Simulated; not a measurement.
**Is this AlPd structure a true minimum?**

It was relaxed at this level from a Materials Project cell.

These are results of DFT PBE, scalar-relativistic, plane waves, PAW, not measurements. Settings: cutoff 420 eV, Γ-centred mesh 8×8×8 on the computed 8-atom cell, Gaussian smearing of 0.10 eV; no spin polarisation.

The cell below (8 atoms, space group P2_13 (No. 198)) is relaxed within its symmetry.

```
Al Pd
1.0
     4.90529    0.00000    0.00000
     0.00000    4.90529    0.00000
     0.00000    0.00000    4.90529
Al Pd
4 4
Direct
  0.84436 0.84436 0.84436
  0.65564 0.15564 0.34436
  0.34436 0.65564 0.15564
  0.15564 0.34436 0.65564
  0.14769 0.14769 0.14769
  0.35231 0.85231 0.64769
  0.64769 0.35231 0.85231
  0.85231 0.64769 0.35231
```

For the test it was strained at random (σ = 1.5 % a component), the atoms were moved at random (σ = 0.15 Å), and all was relaxed again on a coarse 4×4×4 mesh (in the run’s order of axes) with 0.20 eV smearing, with no symmetry imposed.

Task: Does it come back?

Result: It returns, within 1 meV/atom of the unmoved cell on that mesh and with the same symmetry when read at 0.1 Å. So it is stable against the distortions that fit this cell and that this random move excites. Modes that don't fit the cell aren't tested.

Wall times with 8 atoms in the input, where recorded: PBE single point, 2.4 s; PBE cell relaxation (2 runs), 50 s each. They ran on one thread of Intel Xeon 6975P-C (Granite Rapids). Each time covers all that its run computed. The hosts were shared, so the times are rough. The program was a development build.
